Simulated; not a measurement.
Free-standing chains of the atoms of MnSe, named by their start (strip: triangular double chain, ladder: square double chain); atoms and period are relaxed, and energies count from relaxed bulk MnSe (F-43m, not its usual structure, 26.12 Å³/atom, gap on the mesh 0.00 eV).

Method: DFT PBE, scalar-relativistic, plane waves, PAW.

Cutoff 420 eV, Gaussian smearing of 0.05 eV, energies at zero smearing, symmetry of each start kept, collinear spin where a moment is listed.

```tsv
start	atoms	k mesh	excess energy (eV per host atom)	period (Å)	gap on the mesh (eV)	highest filled level or Fermi level under vacuum (eV)	size of the moment (μB per cell)
linear chain	2	1×1×14	0.861	4.634	0.71	4.87	5.00
dimerised chain	2	1×1×14	0.861	4.635	0.71	4.87	5.00
zigzag chain	2	1×1×16	0.802	4.402	0.95	4.86	5.00
ladder chain	4	1×1×14	0.348	4.426	0	-	8.14
strip chain	2	1×1×26	1.135	2.787	0	4.54	4.78
```

The program reads another magnetic order as possibly lower. Moments started parallel, and an antiferromagnetic order may lie lower.

Each run keeps its start's symmetry and one magnetic start, so lower states can exist. Rows stand on unlike meshes and boxes, so starts that end alike can differ by a few hundredths of an eV per atom.

Cost: 5 runs of about 12 core-minutes in all, on Intel Xeon Platinum 8259CL (Skylake/Cascade Lake) (shared hosts).